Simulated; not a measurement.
# TaAlO4: properties at the relaxed cell

One table from this session's results is given with a row withheld; the runs are named, their logs left out.

Computed with an electronic-structure code (DFT PBE, scalar-relativistic, plane waves, PAW, unless a step's input says otherwise).

## The system as given

Symmetry: Cmmm, No. 65, orthorhombic system. Conventional cell: a = 6.437 Å, b = 6.591 Å, c = 3.002 Å, α = 90.00°, β = 90.00°, γ = 90.00°. Ta (site symmetry mmm) is surrounded by 6 O at 1.98 to 2.00 Å. Al (site symmetry mmm) is surrounded by 6 O at 1.94 to 1.98 Å. Around O (site symmetry 2mm) lie 2 Al at 1.94 Å and 1 Ta at 1.98 Å. O (site symmetry m2m) has 1 Al at 1.98 Å and 2 Ta at 2.00 Å as nearest neighbours.

Structure file:

```cif
data_structure
_symmetry_space_group_name_H-M 'P 1'
_symmetry_Int_Tables_number 1
_cell_length_a 4.6062
_cell_length_b 4.6062
_cell_length_c 3.0021
_cell_angle_alpha 90.000
_cell_angle_beta 90.000
_cell_angle_gamma 91.357
_cell_volume 63.68
loop_
_atom_site_label
_atom_site_type_symbol
_atom_site_fract_x
_atom_site_fract_y
_atom_site_fract_z
_atom_site_occupancy
Ta1 Ta 0.00000 0.00000 0.00000 1
Al1 Al 0.50000 0.50000 0.50000 1
O1 O 0.69168 0.69168 0.00000 1
O2 O 0.79988 0.20012 0.50000 1
O3 O 0.20012 0.79988 0.50000 1
O4 O 0.30832 0.30832 0.00000 1
```

It goes back to an entry of the Materials Project, which need not be the stable form.

This cell was relaxed beforehand with the same method: volume 10.61 Å³/atom, gap on the mesh 1.93 eV.

The first run:

Contents of input.yaml:

```yaml
crystal:
  lattice:
    - [3.1857450333, -3.2620925914, 0.0]
    - [3.1857450333, 3.2620925914, 0.0]
    - [0.0, 0.0, 2.9717667755]
  atoms:
    - { symbol: Ta, position: [0.0, 0.0, 0.0] }
    - { symbol: Al, position: [0.5, 0.5, 0.5] }
    - { symbol: O, position: [0.6916771243, 0.6916771243, 0.0] }
    - { symbol: O, position: [0.7998776491, 0.2001223509, 0.5] }
    - { symbol: O, position: [0.2001223509, 0.7998776491, 0.5] }
    - { symbol: O, position: [0.3083228757, 0.3083228757, 0.0] }
basis:
  ecutwfc: 420
kpoints:
  mp_grid: { grid: [6, 6, 10] }
hamiltonian:
  xc: pbe
scf:
  occupations: { method: gaussian, width: 0.02 }
output:
  forces: true
  stress: true
  eigenvalues: true
relax:
  adjacent_minimum: "off"
  f_tol: 0.01
  max_steps: 30
  cell: { stress_tol: 0.1, fix: [volume] }
```

Steps of the session up to this table: Point at V/V0 = 0.97; The cell scaled to 1.03 of its volume; The cell scaled to 0.94 of its volume; Point at V/V0 = 1.06; Volume × 0.91; Volume × 1.10; Point at V/V0 = 0.88.

One of the session's tables, all rows but one given; the rest of the session is left out.

It belongs to the step «Fit of the equation of state». 

```
volume (Å³/atom)  energy above the lowest point (meV/atom)  pressure (GPa)  gap on the mesh (eV)
           9.339                                     126.2           36.04                  1.94
           9.658                                      66.3           24.52                  1.93
           9.976                                      27.6           14.82                  1.91
          10.294                                       6.4            6.72                  1.92
          10.613                                       0.0            0.00                  1.93
          10.931                                       5.5           -5.37                  1.96
          11.250                                         ?               ?                     ?
          11.674                                      50.5          -12.78                  2.17
```

**Question.** Estimate the row for volume (Å³/atom) = 11.250.

Worked estimate for «energy above the lowest point (meV/atom)». A straight line through the neighbours (10.931, 5.5) and (11.674, 50.5) gives 5.5 + (50.5 − 5.5) × (11.250 − 10.931) / (11.674 − 10.931) = 24.8; a parabola fitted to 3 rows on both sides gives 19.3.

As computed: energy above the lowest point (meV/atom): 20.5; pressure (GPa): -9.45; gap on the mesh (eV): 2.02. In «energy above the lowest point (meV/atom)» the line misses by +4.3 and the parabola by -1.2.

Wall times with 6 atoms in the input, where recorded: PBE fixed-volume relaxation (7 runs), 37 to 71 s each on one thread (processor not recorded); PBE cell relaxation, 65 s on one thread of Arm Neoverse V1. The times give a sense of scale, and aren't a controlled comparison. Some hosts were shared, and the program was a development build.
